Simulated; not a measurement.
Something may be wrong with this calculation of Sc2C.

Contents of input.yaml:

```yaml
crystal:
  lattice:
    - [3.3328371529, 0.0, 0.0]
    - [-1.6664185764, 2.8863216411, 0.0]
    - [0.0, 0.0, 5.64986816]
  atoms:
    - { symbol: Sc, position: [0.332094, 0.662842, 0.283678] }
    - { symbol: Sc, position: [0.670035, 0.33545, 0.719765] }
    - { symbol: C, position: [0.000155, 0.002842, 0.499576] }
hamiltonian:
  xc: pbesol
  pseudopotentials: { kind: paw, accuracy: stringent, xc_functional: pbe }
  dispersion: d4
kpoints:
  mp_grid: { grid: [0, 7, 4] }
scf:
  occupations: { method: fermi_dirac, width: 0.025 }
  max_iter: 80
output:
  forces: true
  stress: true
  eigenvalues: true
```

Potentials or basis: SSSP precision PAW.

Launch:

```bash
$ dft run input.yaml --threads 2 --pin off --max-ram 5120MiB --backend cpu --events-out ev --progress --plain --runs-dir out
```

Output:

```text
Error: invalid value for `kpoints.mp_grid.grid`: each dimension must be in 1..=255
```

Question: How did it end, and where is the flaw?

Answer: The program refused the input. The input holds a flaw that was put in on purpose: a mesh with a zero or a mesh and a spacing (kpoints.mp_grid.grid = [0, 7, 4]).

The PBEsol+D4 single point behind this (3 atoms in its input) lasted 0.04 s of wall time on 2 threads of Arm Neoverse V2, with a peak memory of 0.077 GiB. The host was shared with other jobs. The program was a development build.
